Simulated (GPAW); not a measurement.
SbAs, 2 atoms in the cell. Symmetry: R3m, No. 160, trigonal system. Conventional cell: a = 4.065 Å, b = 4.065 Å, c = 11.150 Å, α = 90.00°, β = 90.00°, γ = 120.00°. Sb (site symmetry 3m) is surrounded by 3 As at 2.73 Å. Around As (site symmetry 3m) lie 3 Sb at 2.73 Å. The cell is a database's computed one.

```yaml
Program: GPAW 26.7.0
Task: relaxation of cell and atoms
Functional: PBE
Potentials_or_basis: GPAW PAW data sets (gpaw-data 1.2.1)
Cutoff: 600 eV
Basis: pw
k_mesh: 8 × 8 × 8
Occupations: fermi-dirac, width 0.05 eV
Spin: no spin polarisation
Maxiter: 150
Optimizer: BFGS
Fmax: 0.02 eV/Å
Max_steps: 60
Convergence: density=1e-05 forces=0.0001
```

Potentials or basis: GPAW PAW data sets (gpaw-data 1.2.1), pw.

The run is started by

```bash
$ OMP_NUM_THREADS=1 python run.py
```

Hardware: 1 thread of Arm Neoverse V2 (shared host).

Task: Estimate the wall time of this run.

Result: Run time: 4.4 min on 1 thread of Arm Neoverse V2 (shared host), peak memory 0.4 GiB. Counts: scf iterations 92, plane waves 1809, bands 19, k points 65, ion steps 10.
